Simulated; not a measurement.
# NbTe2 (P-3m1): convergence with k mesh

Aim: find how far k mesh must go before the results for NbTe2 settle, at PBE. This setting moves, with any that are tied to it; all else stays.

Program: an electronic-structure code. These are calculated values, not measurements. Logs are shortened: lines on timing, memory, paths and dates and some standing lists are left out, and cuts for length are marked.

**1. The structure**

Symmetry: P-3m1, No. 164, trigonal system. Conventional cell: a = 3.720 Å, b = 3.720 Å, c = 7.148 Å, α = 90.00°, β = 90.00°, γ = 120.00°. Te (site symmetry 3m) has 3 Nb at 2.81 Å as nearest neighbours. Nb (site symmetry -3m) is surrounded by 6 Te at 2.81 Å.

Measurements of this composition are mostly on another form, of space group No. 12.

**2. With k mesh 3 × 3 × 1**

The input, input.yaml:

```yaml
crystal:
  lattice:
    - [3.7204640793, 0.0, 0.0]
    - [-1.8602320396, 3.2220164065, 0.0]
    - [0.0, 0.0, 7.1482664684]
  atoms:
    - { symbol: Te, position: [0.3333333333, 0.6666666667, 0.25436777] }
    - { symbol: Te, position: [0.6666666667, 0.3333333333, 0.74563223] }
    - { symbol: Nb, position: [0.0, 0.0, 0.0] }
hamiltonian:
  xc: pbe
  pseudopotentials: { kind: nc }
kpoints:
  mp_grid: { grid: [3, 3, 1] }
scf:
  occupations: { method: fermi_dirac, width: 0.05 }
output:
  forces: true
  stress: true
  eigenvalues: true
```

Potentials or basis: NC.

Launch:

```bash
> dft run input.yaml --threads 2 --pin off --max-ram 5632MiB --backend cpu --events-out ev --progress --plain --runs-dir out
```

Output:

```text
Warning: RAYON_NUM_THREADS=2 ignored (pool sized by the plan → 2); use --threads N
Engine: dft, x86_64-unknown-linux-gnu
Pseudopotentials: kind: nc
Pseudopotential: Te, nc, valence charge 16, recommended cutoff 1120 eV (normal), Te.nc.paw
Pseudopotential: Nb, nc, valence charge 13, recommended cutoff 1115.666836 eV (normal), Nb.nc.paw
Functional definition: PBE
  parameter kappa = 0.804
  parameter beta = 0.06672455060314922
  exchange = pbe_x(kappa = kappa, mu = beta*pi^2/3)
  correlation = pbe_c(beta = beta)
Crystal: 3 atoms, lattice volume = 85.689 Å³
Basis set: ecut = 1120 eV, 7269 PW (Γ), exchange–correlation on 90×90×160 points (8 copies of the dense FFT grid, shifted against one another)
Bands: 27, of which v1, the nominal top of the filled ones, is band 23 counted from 1 (22 counted from 0)
Symmetry: 12 space group operations
Space group: P-3m1 (ITA 164), of the structure as read, at distance tolerance 4.4e-5 Å
k-points: 3 of 9
Non-local potential: Te, projectors of the file, l = 0: 3, l = 1: 3, l = 2: 2, l = 3: 2
Non-local potential: Nb, projectors of the file, l = 0: 2, l = 1: 2, l = 2: 2, l = 3: 1
Initial density: superposition of atomic densities (chi_scale 0.1, normalization cell, long waves kept (reshape's long-wave potential 0.10 eV rms))
Initial wavefunctions: pseudopotential atomic-orbital guess
Functional: x = pbe(κ = 0.804, μ = 0.2195149727645171), c = pbe(β = 0.06672455060314922)
SCF iter   1: F=—  HF=-7735.382060 eV  |F-HF|=—  |Δ(HF+E_count)|=         —  Δρ=3.62e-2  dr2=5.71e0  ethr=3.10e-3  ⟨swp⟩=12.3  Hψ=560  notcnv=0
preconditioner: auto → LDOS  [metal: Δε(μ)=0.084 eV  Ē_g=6.645 eV  σ=0.050 eV  W_gap=0.39  n_scr=22 (ndim 8)  ℏωp=16.5 eV  f_vac=0.016  D(μ)=3.66/eV (n_scr^D=36)  β→1.0]
SCF iter   2: F=—  HF=-7734.543879 eV  |F-HF|=—  |Δ(HF+E_count)|=   8.38e-1  Δρ=1.32e-2  dr2=1.78e-1  ethr=3.10e-3  ⟨swp⟩=5.7  Hψ=220  notcnv=0
SCF iter   3: F=—  HF=-7734.499811 eV  |F-HF|=—  |Δ(HF+E_count)|=   4.41e-2  Δρ=3.49e-3  dr2=2.64e-2  ethr=3.97e-4  ⟨swp⟩=5.0  Hψ=169  notcnv=0
SCF iter   4: F=—  HF=-7734.496438 eV  |F-HF|=—  |Δ(HF+E_count)|=   3.37e-3  Δρ=6.50e-4  dr2=4.60e-4  ethr=5.87e-5  ⟨swp⟩=3.0  Hψ=137  notcnv=0
SCF iter   5: F=—  HF=-7734.496304 eV  |F-HF|=—  |Δ(HF+E_count)|=   1.33e-4  Δρ=2.54e-4  dr2=5.54e-5  ethr=1.02e-6  ⟨swp⟩=3.7  Hψ=176  notcnv=0
SCF iter   6: F=—  HF=-7734.496400 eV  |F-HF|=—  |Δ(HF+E_count)|=   9.53e-5  Δρ=4.28e-5  dr2=9.31e-7  ethr=1.23e-7  ⟨swp⟩=3.0  Hψ=145  notcnv=0
SCF iter   7: F=—  HF=-7734.496399 eV  |F-HF|=—  |Δ(HF+E_count)|=   1.80e-7  Δρ=1.19e-5  dr2=1.90e-7  ethr=2.22e-10  ⟨swp⟩=13.7  Hψ=565  notcnv=0
SCF iter   8: F=-7734.496399 eV  HF=-7734.496399 eV  |F-HF|=6.78e-10  |Δ(HF+E_count)|=   2.59e-8  Δρ=2.11e-6  dr2=1.98e-9  ethr=2.22e-10  ⟨swp⟩=6.3  Hψ=330  notcnv=0
SCF 1 converged in 8 iterations: F = -7734.496399 eV  dr2 = 1.98e-9
SCF converged after 8 iterations
Free energy (F): -7734.496399 eV
Harris-Foulkes:  -7734.496399 eV  (|F-HF|=6.78e-10)
Internal energy: -7734.484626 eV  (E = F + TS)
E sigma→0 (E₀):  -7734.490513 eV
Entropy (-TS):   -0.011773 eV (-3.924 meV/atom)
Fermi energy:    10.362694 eV
--- Per-component energies (eV) ---
  E_band       = -627.711000
  E_kinetic    = 3986.256768
  E_local      = -5767.164147  (includes V_loc(G=0)·N_el)
  E_nonlocal   = -1692.480825
  E_hartree    = 1983.094729
  E_xc         = -1951.850642
  E_vxc        = -1120.509939  (∫ρ·V_xc dr)
  E_ewald      = -4292.340511
  E_smearing   = -0.011773  (= −TS)
  E_closure    = 0.000000  (closes the sum)
  Σ components = -7734.496399   (vs F -7734.496399, Δ=0.00e0)
--- Forces (eV/Å), atoms counted from 1 ---
  atom   1  Te     0.00000000    -0.00000000     0.34359887
  atom   2  Te     0.00000000     0.00000000    -0.34359887
  atom   3  Nb     0.00000000     0.00000000     0.00000000
  max |Σ_I F_I| component: 5.55e-17 eV/Å
--- Stress (GPa, compression-positive) ---
       -1.468118       0.000000      -0.000000
        0.000000      -1.468118      -0.000000
       -0.000000      -0.000000       2.105438
  P = ⅓ Tr σ = -0.2769 GPa (-2.769 kbar)
--- Band table (eV) ---
  k-point 0: bands = ["-44.6214", "-25.9666", "-25.9666", "-25.9643", "-25.9643", "-25.9106", "-25.9106", "-25.9104", "-25.9104", "-25.8873", "-25.8856", "-20.6720", "-20.6720", "-20.6562", "-1.7170", "-0.5923", "5.4303", "8.5938", "8.5938", "10.1230", "10.3497", "10.7883", "10.7883", "11.7227", "11.7227", "14.2757", "14.2757"]
  k-point 1: bands = ["-44.6157", "-25.9667", "-25.9644", "-25.9581", "-25.9564", "-25.9156", "-25.9141", "-25.9117", "-25.9094", "-25.8831", "-25.8816", "-20.7632", "-20.6917", "-20.6284", "-0.5882", "-0.0981", "6.4979", "6.8901", "7.1761", "8.5480", "8.9851", "9.8580", "10.1301", "12.0589", "12.0977", "14.2328", "14.3598"]
  k-point 2: bands = ["-44.6129", "-25.9625", "-25.9583", "-25.9583", "-25.9579", "-25.9147", "-25.9147", "-25.9139", "-25.9117", "-25.8805", "-25.8805", "-20.7549", "-20.7549", "-20.6148", "0.2196", "0.2196", "6.4053", "6.6561", "6.6561", "8.0803", "8.1134", "8.1134", "11.8666", "12.1129", "12.1129", "13.3479", "13.3479"]
```

Wall time 6.2 s (2 threads of Intel Xeon at 2.50GHz (Skylake/Cascade Lake), shared host); peak memory 0.46 GiB.

What came out:

```
Free energy            : -7734.4964 eV
Pressure               : -0.3 GPa
Largest force          : 0.344 eV/Å
Band gap on the k mesh : none (metal or under the smearing width)
```

**3. With k mesh 3 × 3 × 2**

Changes to input.yaml since step 2:

```diff
@@ -13,3 +13,3 @@
 kpoints:
-  mp_grid: { grid: [3, 3, 1] }
+  mp_grid: { grid: [3, 3, 2] }
 scf:
```

Potentials or basis: NC.

Launch:

```bash
> dft run input.yaml --threads 2 --pin off --max-ram 5632MiB --backend cpu --events-out ev --progress --plain --runs-dir out
```

Wall time 7.3 s (2 threads of Intel Xeon at 2.50GHz (Skylake/Cascade Lake), shared host); peak memory 0.48 GiB.

What came out:

```
Free energy            : -7734.5112 eV
Pressure               : -0.5 GPa
Largest force          : 0.162 eV/Å
Band gap on the k mesh : none (metal or under the smearing width)
```

**4. With k mesh 4 × 4 × 2**

Changes to input.yaml since step 3:

```diff
@@ -13,3 +13,3 @@
 kpoints:
-  mp_grid: { grid: [3, 3, 2] }
+  mp_grid: { grid: [4, 4, 2] }
 scf:
```

Launch:

```bash
> dft run input.yaml --threads 2 --pin off --max-ram 5632MiB --backend cpu --events-out ev --progress --plain --runs-dir out
```

It took 8.3 s on 2 threads of Intel Xeon at 2.50GHz (Skylake/Cascade Lake), shared host; peak memory 0.5 GiB.

What came out:

```
Free energy            : -7734.5084 eV
Pressure               : -0.3 GPa
Largest force          : 0.123 eV/Å
Band gap on the k mesh : none (metal or under the smearing width)
```

**5. With k mesh 5 × 5 × 2**

Changes to input.yaml since step 4:

```diff
@@ -13,3 +13,3 @@
 kpoints:
-  mp_grid: { grid: [4, 4, 2] }
+  mp_grid: { grid: [5, 5, 2] }
 scf:
```

Launch:

```bash
> dft run input.yaml --threads 2 --pin off --max-ram 5632MiB --backend cpu --events-out ev --progress --plain --runs-dir out
```

It took 11 s on 2 threads of Intel Xeon at 2.50GHz (Skylake/Cascade Lake), shared host; peak memory 0.5 GiB.

What came out:

```yaml
Free_energy: -7734.4657 eV
Pressure: -0.1 GPa
Largest_force: 0.092 eV/Å
Band_gap_on_the_k_mesh: none (metal or under the smearing width)
```

**6. With k mesh 6 × 6 × 3**

Changes to input.yaml since step 5:

```diff
@@ -13,3 +13,3 @@
 kpoints:
-  mp_grid: { grid: [5, 5, 2] }
+  mp_grid: { grid: [6, 6, 3] }
 scf:
```

Potentials or basis: NC.

Launch:

```bash
> dft run input.yaml --threads 2 --pin off --max-ram 5632MiB --backend cpu --events-out ev --progress --plain --runs-dir out
```

It took 15 s on 2 threads of Intel Xeon at 2.50GHz (Skylake/Cascade Lake), shared host; peak memory 0.54 GiB.

Results (log left out):

| Item | Value |
| --- | --- |
| Free energy | -7734.4599 eV |
| Pressure | -0.3 GPa |
| Largest force | 0.107 eV/Å |
| Band gap on the k mesh | none (metal or under the smearing width) |

**7. With k mesh 7 × 7 × 4**

Changes to input.yaml since step 6:

```diff
@@ -13,3 +13,3 @@
 kpoints:
-  mp_grid: { grid: [6, 6, 3] }
+  mp_grid: { grid: [7, 7, 4] }
 scf:
```

Launch:

```bash
> dft run input.yaml --threads 2 --pin off --max-ram 5632MiB --backend cpu --events-out ev --progress --plain --runs-dir out
```

It took 21 s on 2 threads of Intel Xeon at 2.50GHz (Skylake/Cascade Lake), shared host; peak memory 0.58 GiB.

It converged, with:

```yaml
Free_energy: -7734.4531 eV
Pressure: -0.3 GPa
Largest_force: 0.112 eV/Å
Band_gap_on_the_k_mesh: none (metal or under the smearing width)
```

**8. With k mesh 9 × 9 × 4**

Changes to input.yaml since step 7:

```diff
@@ -13,3 +13,3 @@
 kpoints:
-  mp_grid: { grid: [7, 7, 4] }
+  mp_grid: { grid: [9, 9, 4] }
 scf:
```

Launch:

```bash
> dft run input.yaml --threads 2 --pin off --max-ram 5632MiB --backend cpu --events-out ev --progress --plain --runs-dir out
```

Wall time 35 s (2 threads of Intel Xeon at 2.50GHz (Skylake/Cascade Lake), shared host); peak memory 0.65 GiB.

It converged, with:

- Free energy: -7734.4527 eV
- Pressure: -0.3 GPa
- Largest force: 0.097 eV/Å
- Band gap on the k mesh: none (metal or under the smearing width)

**9. With k mesh 11 × 11 × 5**

Changes to input.yaml since step 8:

```diff
@@ -13,3 +13,3 @@
 kpoints:
-  mp_grid: { grid: [9, 9, 4] }
+  mp_grid: { grid: [11, 11, 5] }
 scf:
```

Potentials or basis: NC.

Launch:

```bash
> dft run input.yaml --threads 2 --pin off --max-ram 5632MiB --backend cpu --events-out ev --progress --plain --runs-dir out
```

It took 41 s on 2 threads of Intel Xeon at 2.50GHz (Skylake/Cascade Lake), shared host; peak memory 0.76 GiB.

It converged, with:

| Property | Result |
| --- | --- |
| Free energy | -7734.4510 eV |
| Pressure | -0.2 GPa |
| Largest force | 0.081 eV/Å |
| Band gap on the k mesh | none (metal or under the smearing width) |

**10. With k mesh 14 × 14 × 6**

Changes to input.yaml since step 9:

```diff
@@ -13,3 +13,3 @@
 kpoints:
-  mp_grid: { grid: [11, 11, 5] }
+  mp_grid: { grid: [14, 14, 6] }
 scf:
```

Launch:

```bash
> dft run input.yaml --threads 2 --pin off --max-ram 5632MiB --backend cpu --events-out ev --progress --plain --runs-dir out
```

Wall time 70 s (2 threads of Intel Xeon at 2.50GHz (Skylake/Cascade Lake), shared host); peak memory 1 GiB.

Results (log left out):

| Property | Result |
| --- | --- |
| Free energy | -7734.4538 eV |
| Pressure | -0.2 GPa |
| Largest force | 0.082 eV/Å |
| Band gap on the k mesh | none (metal or under the smearing width) |

**11. The series at a glance**

```
     k mesh  energy less the tightest run, at zero smearing (meV/atom)  pressure (GPa)  largest force (eV/Å)  SCF cycles  CPU time (s)  peak memory (GiB)
  3 × 3 × 1                                                     -15.21           -0.28                 0.344           8           6.2               0.46
  3 × 3 × 2                                                     -21.85           -0.51                 0.162           8           8.2               0.48
  4 × 4 × 2                                                     -19.88           -0.31                 0.123           8            10                0.5
  5 × 5 × 2                                                      -4.13           -0.15                 0.092           8            13                0.5
  6 × 6 × 3                                                      -1.30           -0.28                 0.107           7            20               0.54
  7 × 7 × 4                                                       1.44           -0.28                 0.112           7            31               0.58
  9 × 9 × 4                                                       0.65           -0.26                 0.097           7            55               0.65
11 × 11 × 5                                                       1.38           -0.18                 0.081           7            70               0.76
14 × 14 × 6                                                       0.00           -0.21                 0.082           7           120                  1
```

Against the tightest run, the pressure stays within 0.1 GPa from 4 × 4 × 2 on; the largest force stays within 0.005 eV/Å from 11 × 11 × 5 on. Not settled before the last step: the energy (to 1 meV/atom). Meshes of other sizes hit other points, so gaps and Fermi surfaces needn't settle smoothly. The tightest run that finished is the yardstick and may itself not be fully converged.

Caveats: this functional lacks dispersion, which binds the layers, so the pressure and a relaxed spacing across them are unreliable.
